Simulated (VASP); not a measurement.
Runs of VASP 6.6.1 on NbRh. It takes space group P4/mmm (No. 123, tetragonal). The conventional cell has a = 2.842 Å, b = 2.842 Å, c = 3.809 Å, α = 90.00°, β = 90.00°, γ = 90.00°. Around Rh (site symmetry 4/mmm) lie 8 Nb at 2.77 Å and 4 Rh at 2.84 Å. Nb (site symmetry 4/mmm) has 8 Rh at 2.77 Å and 4 Nb at 2.84 Å as nearest neighbours. 

| level | gap on the mesh (eV) | pressure (GPa) | relaxed volume (Å³/atom) |
| --- | --- | --- | --- |
| BEEF-vdW | none | 0.0 | (a) |
| vdW-DF-cx | none | 0.0 | 15.35 |
| optB88-vdW | none | 0.0 | 15.80 |
| optPBE-vdW | none | 0.0 | (b) |
| vdW-DF | none | 0.0 | 16.35 |

Alike in all rows: task relaxation of cell and atoms; potentials or basis VASP PAW PBE potentials, release 64 (Rh_pv, Nb_sv); no spin polarisation; cell relaxed; k mesh 9 × 9 × 7; cutoff (eV) 600; smearing fermi-dirac 0.05 eV.

**Question.** Fill in the values left out.

**Answer.** (a) 15.98; (b) 15.94.

Caveats: the PAW data sets were made with another functional, which shifts forces and pressure a little.

A k mesh can miss the band edges, and the runs leave out spin-orbit coupling on Nb, Rh.

A gap of «none» marks a metal or a gap under the smearing width.

Runs at the PBE level aren't shown here.

Wall time of the runs with 2 atoms in the input: vdW-DF cell relaxation, 2 min; BEEF-vdW cell relaxation, 2.1 min; optB88-vdW cell relaxation, 2.1 min; vdW-DF-cx cell relaxation, 2.8 min; optPBE-vdW cell relaxation, 4.5 min. They ran on one MPI rank of Intel Xeon 6975P-C (Granite Rapids). Each time covers all that its run computed. The hosts were shared with other jobs, which can slow a run.
